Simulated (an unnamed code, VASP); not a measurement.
## Co: VASP beside the unnamed code

```xyz
2
Lattice="2.4584 0.0000 0.0000 -1.2292 2.1290 0.0000 0.0000 0.0000 3.9607" Properties=species:S:1:pos:R:3 pbc="T T T"
Co    0.0000    1.4194    0.9902
Co    1.2292    0.7097    2.9705
```

Alike in both runs: functional PBE; k mesh 14 × 14 × 8; occupations fermi-dirac, width 0.1 eV; no spin polarisation.

The unnamed code relaxed the structure, and its values are those at the end. VASP's run is a single point on that final structure, the one shown.

```csv
,VASP,unnamed code
version,VASP 6.6.1,unnamed code
potentials or method,"VASP PAW PBE potentials, release 64 (Co)","plane waves (420 eV) with PAW, scalar-relativistic"
plane-wave cutoff (eV),520,420
valence electrons in the cell,18,34
```

|  | VASP | unnamed code | unnamed code less VASP |
| --- | --- | --- | --- |
| pressure (GPa) | -0.7 | 0.0 | +0.69 |

The two sets of potentials don't hold the same shells in valence.

Caveats: the run has no spin polarisation. Spin polarisation is off, so any magnetic state and its effect on volume and gap are missing.
